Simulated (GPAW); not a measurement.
Input of a GPAW 26.7.0 run:

Contents of run.py:

```python
from ase import Atoms
from ase.filters import FrechetCellFilter
from ase.io import write
from ase.optimize import BFGS
from ase.units import GPa
from gpaw import GPAW, PW, setup_paths

setup_paths.insert(0, '.')

atoms = Atoms(['Cu', 'Cu'],
              cell=[[2.5340966698, 0.0, 0.0],
                    [-1.2670483349, 2.1945920917, 0.0],
                    [0.0, 0.0, 4.112571]],
              scaled_positions=[[0.6666666667, 0.3333333333, 0.75],
                                [0.3333333333, 0.6666666667, 0.25]],
              pbc=True)

calc = GPAW(mode=PW(600),
            xc='PBEsol',
            kpts={'size': (9, 9, 5), 'gamma': True},
            occupations={'name': 'fermi-dirac', 'width': 0.05},
            nbands=23,
            convergence={'density': 1e-05, 'forces': 0.0001},
            maxiter=150,
            txt='gpaw.txt')
atoms.calc = calc
opt = BFGS(FrechetCellFilter(atoms, scalar_pressure=10 * GPa), trajectory='relax.traj', logfile='-')
done = opt.run(fmax=0.02, steps=60)
calc.write('gs.gpw')
write('result.traj', atoms)
print('Converged:', done)
print('Cell:', atoms.cell.cellpar().round(4))
print('Volume:', round(atoms.get_volume(), 4))
print(atoms.get_scaled_positions().round(5))
```

Potentials or basis: PAW data sets generated in the run's folder for this functional, pw.

Run with:

```bash
$ gpaw-setup -f PBEsol Cu
$ OMP_NUM_THREADS=1 python run.py
```

Task: Predict the relaxed volume.

Result: 10.87 Å³/atom.

Task: Estimate the space group after relaxing (to 0.05 Å).

Result: P6_3/mmc (No. 194).

Task: What does it give for the relaxed cell?

Result: a = 2.477 Å, b = 2.477 Å, c = 4.091 Å, α = 90.00°, β = 90.00°, γ = 120.00°.

Task: Predict the band gap on the k mesh.

Result: None (metal or under the smearing width).

Final structure:
```
CELL_PARAMETERS angstrom
2.47659 0.00000 0.00000
-1.23829 2.14479 0.00000
0.00000 0.00000 4.09096
ATOMIC_POSITIONS crystal
Cu 0.66667 0.33333 0.75000
Cu 0.33333 0.66667 0.25000
```

Caveat: with this Cu data set, volumes or pressures lay over 1.5 % or 2 GPa off other programs in two to four cells of ten; the real-space grid changes only in steps as the cell moves.

Run time: the PBEsol cell relaxation behind this (2 atoms in its input) needed 2.9 min on one thread of Intel Xeon Platinum 8175M (Skylake/Cascade Lake). The host was shared with other jobs, which can slow a run.
